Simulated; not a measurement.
**CsK₂SbF₆: what symmetry allows forces and stress to be**

```
K Cs Sb F
1.0
     0.00000    4.99421    4.99421
     4.99421    0.00000    4.99421
     4.99421    4.99421    0.00000
K Cs Sb F
2 1 1 6
Direct
  0.75000 0.75000 0.75000
  0.25000 0.25000 0.25000
  0.50000 0.50000 0.50000
  0.00000 0.00000 0.00000
  0.77989 0.22011 0.22011
  0.22011 0.22011 0.77989
  0.22011 0.77989 0.77989
  0.23513 0.79491 0.20509
  0.77989 0.22011 0.77989
  0.77989 0.77989 0.22011
```

Method: DFT PBE, scalar-relativistic, plane waves, PAW.

Cutoff 420 eV; k points 4×4×4 on the computed 10-atom cell (Γ-centred); Gaussian smearing, width 0.02 eV; no spin polarisation.

This distorted cell has space group Cm, with 2 operations.

Task: Without a calculation: in which directions can each atom feel a force?

Result: A force must be left unchanged by every operation that keeps its atom in place, so it lies in the space that those operations leave fixed. Atoms that the group maps onto each other feel forces of one size.
```tsv
atom	site symmetry	operations at the site	equivalent to atom	allowed force (Cartesian)
K1	1	1	1	any direction
K2	1	1	1	any direction
Cs3	m	2	3	in the plane normal to (1.00, 0.00, 0.00)
Sb4	m	2	4	in the plane normal to (1.00, 0.00, 0.00)
F5	1	1	5	any direction
F6	m	2	6	in the plane normal to (1.00, 0.00, 0.00)
F7	1	1	5	any direction
F8	m	2	8	in the plane normal to (1.00, 0.00, 0.00)
F9	m	2	9	in the plane normal to (1.00, 0.00, 0.00)
F10	m	2	10	in the plane normal to (1.00, 0.00, 0.00)
```

That leaves 18 independent force components of 30, tied by 2 conditions that the forces sum to zero, so 16 remain. A relaxation in this cell that keeps the symmetry moves the atoms in these directions alone.

Task: And the stress tensor?

Result: It must be invariant under the point group, which leaves 4 independent components: xz, xy vanish.

Task: Do the computed values obey this?

Result: Yes. Forces (eV/Å):
```
K1   0.059 -0.001 -0.035
K2  -0.059 -0.001 -0.035
Cs3  0.000 -0.010 -0.012
Sb4  0.000  0.024  0.148
F5   0.077 -0.003  0.001
F6   0.000 -0.085  0.032
F7  -0.077 -0.003  0.001
F8   0.000  0.074 -0.001
F9   0.000 -0.060  0.029
F10  0.000  0.064 -0.128
```

Stress (GPa, compression positive, xx yy zz yz xz xy): 0.27 0.23 0.30 -0.11 0.00 0.00. The program imposes the same operations on density, forces and stress, so this confirms the analysis and is no independent test of the calculation.

Cost: the PBE single point behind this (10 atoms in its input) took 28 s of wall time on 2 threads (processor not recorded). Launch command: `dft run input.yaml --threads 2 --pin off --max-ram 2662MiB --backend cpu --events-out ev --progress --plain --runs-dir out`. The program was a development build.
